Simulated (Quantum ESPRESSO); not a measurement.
# TiAu: phonons with PBEsol

Crystal: TiAu.

```
Au Ti
1.0
     2.98648    0.00000    0.00000
    -1.49324    2.58636    0.00000
     0.00000    0.00000    4.55402
Au Ti
1 1
Cartesian
  0.0000 1.7242 2.2770
  0.0000 0.0000 0.0000
```

Measurements of this composition are mostly on another form, of space group No. 51.

```yaml
Program: Quantum ESPRESSO 7.5
Task: phonons
Functional: PBEsol
Potentials_or_basis: GBRV 1.5 PBEsol
Cutoff: 612 eV
Density_cutoff: 4898 eV
k_mesh: 10 × 10 × 6
Occupations: cold, width 0.136 eV
Spin: no spin polarisation
Mixing_beta: 0.5
Most_SCF_iterations: 120
SCF_threshold: 4e-10 Ry
```

```yaml
Relaxed_volume: 16.47 Å³/atom
Relaxed_cell: a = 2.881 Å, b = 2.881 Å, c = 4.581 Å, α = 90.00°, β = 90.00°, γ = 120.00°
Space_group_after_relaxing_to_0.05_Å: P-6m2 (No. 187)
Pressure_after_relaxing: 0.0 GPa
Band_gap_on_the_k_mesh: none (metal or under the smearing width)
Highest_phonon_frequency_at_Γ: 221 cm⁻¹
```

The path:
| step | energy change (eV) | largest force (eV/Å) | pressure (GPa) | volume (Å³) |
| --- | --- | --- | --- | --- |
| 1 | 0.0000 | 0.0000 | -7.55 | 35.18 |
| 2 | -0.0436 | 0.0000 | -2.69 | 33.84 |
| 3 | -0.0495 | 0.0000 | 0.33 | 33.13 |
| 4 | -0.0502 | 0.0000 | 0.13 | 33.15 |
| 5 | -0.0512 | 0.0000 | 0.03 | 33.14 |
| 6 | -0.0526 | 0.0000 | -0.01 | 33.10 |
| 7 | -0.0540 | 0.0000 | -0.03 | 33.02 |
| 8 | -0.0545 | 0.0000 | 0.05 | 32.89 |
| 9 | -0.0547 | 0.0000 | -0.01 | 32.94 |
| 10 | -0.0547 | 0.0000 | 0.00 | 32.93 |

Final structure:
```
Au Ti
1.0
     2.88106    0.00000    0.00000
    -1.44053    2.49507    0.00000
     0.00000    0.00000    4.58134
Au Ti
1 1
Direct
  0.33333 0.66667 0.50000
  0.00000 0.00000 0.00000
```

Levels at points of the mesh, in eV from the Fermi level:
```csv
k point,band 9,band 10,band 11,band 12,band 13,band 14,band 15,band 16
"(0.00, 0.00, 0.00)",-3.72,-3.72,-1.17,-0.26,0.95,0.95,2.55,2.55
"(0.00, 0.00, -0.50)",-4.92,-3.75,-3.75,-0.32,1.18,1.18,2.53,2.53
"(0.00, -0.50, 0.00)",-2.41,-2.28,-0.81,-0.49,1.10,2.49,3.61,4.56
"(0.00, -0.50, -0.50)",-2.41,-1.65,-1.19,0.78,0.97,1.66,2.93,3.61
```

Phonon frequencies in cm⁻¹ (negative: imaginary):
| q point | frequencies |
| --- | --- |
| (0.000, 0.000, 0.000) | -11 -11 -11 131 131 221 |

Optical modes at Γ, degenerate ones joined:
| cm⁻¹ | components | symmetry | active in |
| --- | --- | --- | --- |
| 131 | 2 | E' | IR and Raman |
| 221 | 1 | A''2 | IR |

It took 10 min on 1 thread of Arm Neoverse V2, with other jobs on the host, peak memory 0.23 GiB.

Caveat: the mesh is thin for the phonons of a metal. The run has no spin-orbit coupling, so splittings on Au are missing.
